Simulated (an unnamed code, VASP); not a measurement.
# One calculation of CuO, two programs

```xyz
4
Lattice="2.3446 -1.7134 0.0000 2.3446 1.7134 0.0000 -0.8605 0.0000 5.0594" Properties=species:S:1:pos:R:3 pbc="T T T"
Cu    1.1664    0.8079   -0.0241
Cu    0.7738   -0.8528    2.5159
O     2.0676   -0.2642    1.3205
O     1.6698    0.2901    3.8358
```

Change from the starting cell: atoms moved at random, drawn with an rms of 0.05 Å.

Alike in both runs: task single point; functional PBE; k mesh 10 × 10 × 5; occupations fermi-dirac, width 0.05 eV; no spin polarisation.

|  | VASP | unnamed code |
| --- | --- | --- |
| version | VASP 6.6.1 | unnamed code |
| potentials or method | VASP PAW PBE potentials, release 64 (Cu, O) | unnamed-code PAW |
| plane-wave cutoff (eV) | 520 | 420 |
| valence electrons in the cell | 34 | 50 |

```csv
,VASP,unnamed code,unnamed code less VASP
gap on the k mesh at the Fermi level (eV),none,none,-
pressure (GPa),7.4,6.7,-0.70
largest component of the traceless stress (GPa),2.91,2.80,-0.110
rms of the force components (eV/Å),0.691,0.669,-0.0217
```

Atom by atom the forces differ by 0.031 eV/Å (rms over components). A gap of «none» marks a metal or a gap that the smearing closes. The two sets of potentials don't hold the same shells in valence.

Caveats: the run has no spin polarisation; semilocal functionals often make such compounds metallic where correlation or magnetic order opens a gap, which also shifts bond lengths; the pressure holds a Pulay correction of +0.7 GPa for the finite cutoff (unnamed code).

Cost of the runs:

- unnamed code: 11 s of wall time on 2 threads of an Intel Xeon Platinum 8259CL (Skylake/Cascade Lake), started by `dft run input.yaml --threads 2 --pin off --max-ram 5120MiB --backend cpu --events-out ev --progress --plain --runs-dir out`.

Each time is that of a single run on a host shared with other jobs, which can slow it. A run may also have computed things that aren't shown. The unnamed code was a development build.
